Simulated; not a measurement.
# NaTiO2 (R-3m): a series of runs

The runs below take NaTiO2 through single point, equation of state, with PBEsol.

All numbers are computed with an electronic-structure code; they aren't measurements. Logs are shortened: lines on timing, memory, paths and dates and some standing lists are left out, and cuts for length are marked.

## Step 1: Starting point

It takes space group R-3m (No. 166, trigonal). Conventional cell: a = 3.013 Å, b = 3.013 Å, c = 16.197 Å, α = 90.00°, β = 90.00°, γ = 120.00°. Ti (site symmetry -3m) is surrounded by 6 O at 2.07 Å. Na (site symmetry -3m) has 6 O at 2.35 Å as nearest neighbours. O (site symmetry 3m) has 3 Ti at 2.07 Å and 3 Na at 2.35 Å as nearest neighbours.

The cell comes from a database or a generator and needn't be the stable form of this composition.

## Step 2: Single point, PBEsol, 9.98 Å³/atom (volume scaled by 0.94)

input.yaml reads:

```yaml
crystal:
  lattice:
    - [1.4758360559, 0.8520743442, 5.2888299621]
    - [-1.4758360559, 0.8520743442, 5.2888299621]
    - [0.0, -1.7041486883, 5.2888299621]
  atoms:
    - { symbol: Ti, position: [0.5, 0.5, 0.5] }
    - { symbol: Na, position: [0.0, 0.0, 0.0] }
    - { symbol: O, position: [0.23619639, 0.23619639, 0.23619639] }
    - { symbol: O, position: [0.76380361, 0.76380361, 0.76380361] }
kpoints:
  mp_grid: { grid: [10, 10, 10] }
scf:
  occupations: { method: fermi_dirac, width: 0.05 }
hamiltonian:
  xc: pbesol
  pseudopotentials: { kind: all_electron, lapw: { basis_error: 0.002 } }
output:
  forces: true
  stress: true
  eigenvalues: true
```

Potentials or basis: all-electron LAPW, scalar-relativistic.

Started as:

```bash
dft run input.yaml --threads 2 --pin off --max-ram 6144MiB --backend cpu --events-out ev --progress --plain --runs-dir out
```

The program printed:

```text
Warning: RAYON_NUM_THREADS=2 ignored (pool sized by the plan → 2); use --threads N
LAPW: plane waves up to 9.634 Å⁻¹, error target 2.0e-3 eV per atom; small_component_spin mean_spin; O in spheres of 0.936 Å, 8 of its electrons in bands, Dirac shells []; Na in spheres of 1.095 Å, 9 of its electrons in bands, Dirac shells []; Ti in spheres of 1.095 Å, 20 of its electrons in bands, Dirac shells [] (how accurate: hamiltonian.pseudopotentials.lapw.basis_error, Limitations)
Engine: dft, aarch64-unknown-linux-gnu
Pseudopotentials: kind: all_electron
Pseudopotential: Ti, LAPW, valence charge 20, lapw/all_electron/scalar/gaussian/Ti, Koelling and Harmon's equation, gaussian nucleus
Pseudopotential: Na, LAPW, valence charge 9, lapw/all_electron/scalar/gaussian/Na, Koelling and Harmon's equation, gaussian nucleus
Pseudopotential: O, LAPW, valence charge 8, lapw/all_electron/scalar/gaussian/O, Koelling and Harmon's equation, gaussian nucleus
Functional definition: PBEsol
  exchange = pbesol_x
  correlation = pbesol_c
Crystal: 4 atoms, lattice volume = 39.905 Å³
Basis set: ecut = 353.6242584696333 eV, 611 PW (Γ), FFT grids on a1−a3, a2−a3, a3, exchange–correlation at level 2
Bands: 27, of which v1, the nominal top of the filled ones, is band 23 counted from 1 (22 counted from 0)
Symmetry: 12 space group operations
Space group: R-3m (ITA 166), of the structure as read, at distance tolerance 3.4e-5 Å
k-points: 116 of 1000
Non-local potential: Ti, projectors of the file, none
Non-local potential: Na, projectors of the file, none
Non-local potential: O, projectors of the file, none
Initial density: superposition of atomic densities (chi_scale 0.1, normalization cell, long waves kept (reshape's long-wave potential 0.07 eV rms))
Initial wavefunctions: plane waves of lowest kinetic energy (no species holds an atomic orbital)
Functional: x = pbesol(κ = 0.804, μ = 0.12345679012345678), c = pbesol(β = 0.046)
iter 1 solved again at ethr=1.48e-2 eV; its pass at ethr=1.00e-1 eV (dr2=6.64e0 eV) is discarded
SCF iter   1: F=—  HF=-31709.119037 eV  |F-HF|=—  |Δ(HF+E_count)|=         —  Δρ=1.21e-1  dr2=6.64e0  ethr=1.48e-2  ⟨swp⟩=2.0  Hψ=20037  notcnv=0
preconditioner: auto → Kerker (q_TF=auto, 2.783 Å⁻¹)  [metal: Δε(μ)=0.004 eV  Ē_g=16.433 eV  σ=0.050 eV  W_gap=0.02  n_scr=16 (ndim 8)  ℏωp=28.2 eV  f_vac=0.000  D(μ)=2.39/eV (n_scr^D=28)]
SCF iter   2: F=—  HF=-31706.250955 eV  |F-HF|=—  |Δ(HF+E_count)|=    2.87e0  Δρ=3.28e-2  dr2=9.92e-1  ethr=1.48e-2  ⟨swp⟩=3.0  Hψ=9931  notcnv=0
SCF iter   3: F=—  HF=-31705.854895 eV  |F-HF|=—  |Δ(HF+E_count)|=   3.96e-1  Δρ=3.70e-2  dr2=8.01e-1  ethr=2.20e-3  ⟨swp⟩=3.0  Hψ=10414  notcnv=0
SCF iter   4: F=—  HF=-31705.778958 eV  |F-HF|=—  |Δ(HF+E_count)|=         —  Δρ=1.49e-2  dr2=2.98e-1  ethr=1.78e-3  ⟨swp⟩=2.5  Hψ=9513  notcnv=0
the basis was enlarged: its passes take 145.6 KiB over the memory plan, 2 of 2 planned eigensolver slots
SCF iter   5: F=—  HF=-31705.708389 eV  |F-HF|=—  |Δ(HF+E_count)|=   7.06e-2  Δρ=1.42e-2  dr2=1.71e-1  ethr=6.61e-4  ⟨swp⟩=2.0  Hψ=10037  notcnv=0
iter 6 solved again at ethr=3.33e-5 eV; its pass at ethr=3.80e-4 eV (dr2=1.50e-2 eV) is discarded
SCF iter   6: F=—  HF=-31705.661941 eV  |F-HF|=—  |Δ(HF+E_count)|=   4.64e-2  Δρ=3.32e-3  dr2=1.49e-2  ethr=3.33e-5  ⟨swp⟩=2.0  Hψ=16219  notcnv=0
SCF iter   7: F=—  HF=-31705.657718 eV  |F-HF|=—  |Δ(HF+E_count)|=   4.22e-3  Δρ=2.20e-3  dr2=5.34e-3  ethr=3.31e-5  ⟨swp⟩=2.7  Hψ=9773  notcnv=0
SCF iter   8: F=—  HF=-31705.656768 eV  |F-HF|=—  |Δ(HF+E_count)|=   9.50e-4  Δρ=1.45e-3  dr2=1.57e-3  ethr=1.19e-5  ⟨swp⟩=2.0  Hψ=9649  notcnv=0
SCF iter   9: F=—  HF=-31705.656367 eV  |F-HF|=—  |Δ(HF+E_count)|=   4.01e-4  Δρ=7.52e-4  dr2=3.91e-4  ethr=3.48e-6  ⟨swp⟩=2.0  Hψ=9650  notcnv=0
SCF iter  10: F=—  HF=-31705.656232 eV  |F-HF|=—  |Δ(HF+E_count)|=   1.34e-4  Δρ=9.20e-5  dr2=4.94e-6  ethr=8.68e-7  ⟨swp⟩=2.7  Hψ=9754  notcnv=0
SCF iter  11: F=—  HF=-31705.656223 eV  |F-HF|=—  |Δ(HF+E_count)|=   8.89e-6  Δρ=1.85e-5  dr2=1.63e-7  ethr=1.10e-8  ⟨swp⟩=2.6  Hψ=9727  notcnv=0
SCF iter  12: F=-31705.656223 eV  HF=-31705.656223 eV  |F-HF|=3.64e-9  |Δ(HF+E_count)|=   1.23e-8  Δρ=4.87e-6  dr2=1.08e-8  ethr=3.63e-10  ⟨swp⟩=3.0  Hψ=10006  notcnv=0
SCF 1 converged in 12 iterations: F = -31705.656223 eV  dr2 = 1.08e-8
SCF converged after 12 iterations
Free energy (F): -31705.656223 eV
Harris-Foulkes:  -31705.656223 eV  (|F-HF|=3.64e-9)
Internal energy: -31705.638425 eV  (E = F + TS)
E sigma→0 (E₀):  -31705.647324 eV
Entropy (-TS):   -0.017799 eV (-4.450 meV/atom)
Fermi energy:    12.747630 eV
--- Per-component energies (eV) ---
  E_band       = -5874.651276
  E_kinetic    = 31924.355965
  E_xc         = -1958.058955
  E_electrostatic = -61671.935435  (all electrons and nuclei)
  E_smearing   = -0.017799  (= −TS)
  E_closure    = 0.000000  (closes the sum)
  E_atoms      = -31676.537735  (free atoms, spherical and without spin; not in F)
  Σ components = -31705.656223   (vs F -31705.656223, Δ=0.00e0)
  Basis errors (estimates in eV, not in F): energy 6.8e-4 per atom: plane waves 5.3e-4 (3.0e-4 summed), levels above the bands 1.2e-30, relativity 5.3e-8, radial functions 1.5e-4, core shells 6.2e-11; eigenvalues (radial functions only) 8.4e-6; not estimated: angular momenta, meshes, grids; target (lapw.basis_error) 2.0e-3; muffin-tin radii O 0.936 Å, Na 1.095 Å, Ti 1.095 Å
--- Forces (eV/Å), atoms counted from 1 ---
  atom   1  Ti    -0.00000000     0.00000000     0.00000000
  atom   2  Na     0.00000000     0.00000000     0.00000000
  atom   3  O      0.00000000     0.00000000     0.57968986
  atom   4  O      0.00000000    -0.00000000    -0.57968986
  max |Σ_I F_I| component: 1.31e-31 eV/Å
--- Stress (GPa, compression-positive) ---
        4.657916       0.000000       0.000000
        0.000000       4.657916       0.000000
        0.000000       0.000000      11.862026
  P = ⅓ Tr σ = 7.0593 GPa (70.593 kbar)
--- Band table (eV; the first three rows and the last of 116) ---
  k-point 0: bands = ["-519.0336", "-492.8826", "-492.8826", "-426.6720", "-426.6720", "-426.6281", "-45.2999", "-39.5959", "-21.7316", "-21.4788", "-21.4788", "-11.8084", "-11.5935", "-11.5935", "-8.1273", "-6.5999", "4.5802", "6.4604", "6.4604", "8.3155", "8.8152", "8.8152", "12.9213", "12.9213", "13.6139", "15.0082", "16.0228"]
  k-point 1: bands = ["-519.0336", "-492.8826", "-492.8826", "-426.6720", "-426.6720", "-426.6281", "-45.2918", "-39.5929", "-21.7155", "-21.5435", "-21.4911", "-11.7967", "-11.6290", "-11.5994", "-7.9940", "-6.6498", "4.7614", "6.2591", "6.5224", "8.2857", "8.4466", "8.6526", "12.9006", "13.1123", "13.6567", "15.3518", "15.9060"]
  k-point 2: bands = ["-519.0336", "-492.8826", "-492.8826", "-426.6720", "-426.6720", "-426.6281", "-45.2706", "-39.5852", "-21.7135", "-21.6689", "-21.5232", "-11.7659", "-11.7171", "-11.6150", "-7.6588", "-6.7647", "5.2065", "5.9701", "6.6612", "7.1620", "8.3170", "8.5151", "12.7512", "13.5328", "13.8407", "15.3261", "16.0776"]
  k-point 115: bands = ["-519.0336", "-492.8826", "-492.8826", "-426.6720", "-426.6720", "-426.6281", "-45.2998", "-39.5960", "-21.7300", "-21.4788", "-21.4788", "-11.8528", "-11.5936", "-11.5936", "-7.8175", "-6.9094", "5.4262", "6.5027", "6.5027", "6.9813", "8.7351", "8.7351", "12.9368", "12.9368", "13.6927", "16.0797", "16.0797"]
```

Run time: 33 s. Hardware: 2 threads of Arm Neoverse V1, shared host; peak memory 0.68 GiB.

What came out:

| Item | Value |
| --- | --- |
| Free energy | -31705.6562 eV |
| Pressure | 7.1 GPa |
| Largest force | 0.580 eV/Å |
| Band gap on the k mesh | none (metal or under the smearing width) |

Caveat: an odd number of electrons without spin polarisation forces a metal; a magnetic or distorted state may lie lower; semilocal functionals often make such compounds metallic where correlation or magnetic order opens a gap, which also shifts bond lengths.

## Step 3: Single point, PBEsol, 10.19 Å³/atom (volume scaled by 0.96)

input.yaml: that of step 2 with these lines changed.

```diff
@@ -2,5 +2,5 @@
   lattice:
-    - [1.4758360559, 0.8520743442, 5.2888299621]
-    - [-1.4758360559, 0.8520743442, 5.2888299621]
-    - [0.0, -1.7041486883, 5.2888299621]
+    - [1.48622961, 0.8580750654, 5.3260764707]
+    - [-1.48622961, 0.8580750654, 5.3260764707]
+    - [0.0, -1.7161501308, 5.3260764707]
   atoms:
```

Potentials or basis: all-electron LAPW, scalar-relativistic.

Started as:

```bash
dft run input.yaml --threads 2 --pin off --max-ram 6144MiB --backend cpu --events-out ev --progress --plain --runs-dir out
```

Run time: 33 s. Hardware: 2 threads of Arm Neoverse V1, shared host; peak memory 0.69 GiB.

It converged, with:

* Free energy: -31705.6827 eV
* Pressure: 3.0 GPa
* Largest force: 0.359 eV/Å
* Band gap on the k mesh: none (metal or under the smearing width)

Caveat: an odd number of electrons without spin polarisation forces a metal; a magnetic or distorted state may lie lower; semilocal functionals often make such compounds metallic where correlation or magnetic order opens a gap, which also shifts bond lengths.

## Step 4: Single point, PBEsol, 10.40 Å³/atom (volume scaled by 0.98)

input.yaml: that of step 3 with these lines changed.

```diff
@@ -2,5 +2,5 @@
   lattice:
-    - [1.48622961, 0.8580750654, 5.3260764707]
-    - [-1.48622961, 0.8580750654, 5.3260764707]
-    - [0.0, -1.7161501308, 5.3260764707]
+    - [1.4964797933, 0.8639930115, 5.3628091933]
+    - [-1.4964797933, 0.8639930115, 5.3628091933]
+    - [0.0, -1.727986023, 5.3628091933]
   atoms:
```

Started as:

```bash
dft run input.yaml --threads 2 --pin off --max-ram 6144MiB --backend cpu --events-out ev --progress --plain --runs-dir out
```

It took 32 s on 2 threads of Arm Neoverse V1, shared host; peak memory 0.68 GiB.

The run converged. Its results:

* Free energy: -31705.6889 eV
* Pressure: -0.6 GPa
* Largest force: 0.155 eV/Å
* Band gap on the k mesh: none (metal or under the smearing width)

Caveat: an odd number of electrons without spin polarisation forces a metal; a magnetic or distorted state may lie lower; semilocal functionals often make such compounds metallic where correlation or magnetic order opens a gap, which also shifts bond lengths.

## Step 5: Single point, PBEsol, 10.61 Å³/atom

input.yaml: that of step 4 with these lines changed.

```diff
@@ -2,5 +2,5 @@
   lattice:
-    - [1.4964797933, 0.8639930115, 5.3628091933]
-    - [-1.4964797933, 0.8639930115, 5.3628091933]
-    - [0.0, -1.727986023, 5.3628091933]
+    - [1.50659145, 0.8698309792, 5.3990454898]
+    - [-1.50659145, 0.8698309792, 5.3990454898]
+    - [0.0, -1.7396619584, 5.3990454898]
   atoms:
```

Started as:

```bash
dft run input.yaml --threads 2 --pin off --max-ram 6144MiB --backend cpu --events-out ev --progress --plain --runs-dir out
```

Wall time 32 s (2 threads of Arm Neoverse V1, shared host); peak memory 0.68 GiB.

The run converged. Its results:

```yaml
Free_energy: -31705.6769 eV
Pressure: -3.9 GPa
Largest_force: 0.034 eV/Å
Band_gap_on_the_k_mesh: none (metal or under the smearing width)
```

Caveat: an odd number of electrons without spin polarisation forces a metal; a magnetic or distorted state may lie lower; semilocal functionals often make such compounds metallic where correlation or magnetic order opens a gap, which also shifts bond lengths.

## Step 6: Single point, PBEsol, 10.83 Å³/atom (volume scaled by 1.02)

input.yaml: that of step 5 with these lines changed.

```diff
@@ -2,5 +2,5 @@
   lattice:
-    - [1.50659145, 0.8698309792, 5.3990454898]
-    - [-1.50659145, 0.8698309792, 5.3990454898]
-    - [0.0, -1.7396619584, 5.3990454898]
+    - [1.5165691676, 0.8755916171, 5.4348018]
+    - [-1.5165691676, 0.8755916171, 5.4348018]
+    - [0.0, -1.7511832343, 5.4348018]
   atoms:
```

Potentials or basis: all-electron LAPW, scalar-relativistic.

Started as:

```bash
dft run input.yaml --threads 2 --pin off --max-ram 6144MiB --backend cpu --events-out ev --progress --plain --runs-dir out
```

Run time: 33 s. Hardware: 2 threads of Arm Neoverse V1, shared host; peak memory 0.68 GiB.

The run converged. Its results:

```
Free energy            : -31705.6487 eV
Pressure               : -6.8 GPa
Largest force          : 0.208 eV/Å
Band gap on the k mesh : none (metal or under the smearing width)
```

Caveat: an odd number of electrons without spin polarisation forces a metal; a magnetic or distorted state may lie lower; semilocal functionals often make such compounds metallic where correlation or magnetic order opens a gap, which also shifts bond lengths.

## Step 7: Single point, PBEsol, 11.04 Å³/atom (volume scaled by 1.04)

input.yaml: that of step 6 with these lines changed.

```diff
@@ -2,5 +2,5 @@
   lattice:
-    - [1.5165691676, 0.8755916171, 5.4348018]
-    - [-1.5165691676, 0.8755916171, 5.4348018]
-    - [0.0, -1.7511832343, 5.4348018]
+    - [1.5264172953, 0.8812774363, 5.4700937096]
+    - [-1.5264172953, 0.8812774363, 5.4700937096]
+    - [0.0, -1.7625548726, 5.4700937096]
   atoms:
```

Started as:

```bash
dft run input.yaml --threads 2 --pin off --max-ram 6144MiB --backend cpu --events-out ev --progress --plain --runs-dir out
```

Wall time 32 s (2 threads of Arm Neoverse V1, shared host); peak memory 0.68 GiB.

It converged, with:

* Free energy: -31705.6058 eV
* Pressure: -9.4 GPa
* Largest force: 0.369 eV/Å
* Band gap on the k mesh: none (metal or under the smearing width)

Caveat: an odd number of electrons without spin polarisation forces a metal; a magnetic or distorted state may lie lower; semilocal functionals often make such compounds metallic where correlation or magnetic order opens a gap, which also shifts bond lengths.

## Step 8: Single point, PBEsol, 11.25 Å³/atom (volume scaled by 1.06)

input.yaml: that of step 7 with these lines changed.

```diff
@@ -2,5 +2,5 @@
   lattice:
-    - [1.5264172953, 0.8812774363, 5.4700937096]
-    - [-1.5264172953, 0.8812774363, 5.4700937096]
-    - [0.0, -1.7625548726, 5.4700937096]
+    - [1.5361399606, 0.8868908197, 5.5049360102]
+    - [-1.5361399606, 0.8868908197, 5.5049360102]
+    - [0.0, -1.7737816395, 5.5049360102]
   atoms:
```

Started as:

```bash
dft run input.yaml --threads 2 --pin off --max-ram 6144MiB --backend cpu --events-out ev --progress --plain --runs-dir out
```

Run time: 32 s. Hardware: 2 threads of Arm Neoverse V1, shared host; peak memory 0.68 GiB.

Results (log left out):

- Free energy: -31705.5498 eV
- Pressure: -11.7 GPa
- Largest force: 0.519 eV/Å
- Band gap on the k mesh: none (metal or under the smearing width)

Caveat: an odd number of electrons without spin polarisation forces a metal; a magnetic or distorted state may lie lower; semilocal functionals often make such compounds metallic where correlation or magnetic order opens a gap, which also shifts bond lengths.

## Step 9: Equation of state, PBEsol

Potentials or basis: all-electron LAPW, scalar-relativistic.

No new run: the results of the series are fitted here.

What came out:

```
Equilibrium volume                        : 10.36 Å³/atom
Bulk modulus at fixed shape and positions : 171 GPa
Pressure derivative of the bulk modulus   : 4.4
```

Energy against volume, from the lowest point:
| volume (Å³/atom) | energy (meV/atom) |
| --- | --- |
| 9.976 | 8.18 |
| 10.188 | 1.55 |
| 10.401 | 0.00 |
| 10.613 | 3.00 |
| 10.825 | 10.07 |
| 11.038 | 20.79 |
| 11.250 | 34.78 |

Caveat: the cell was scaled at fixed shape and fractional positions, which overstates the stiffness of a crystal with free parameters, most of all of layers and chains.
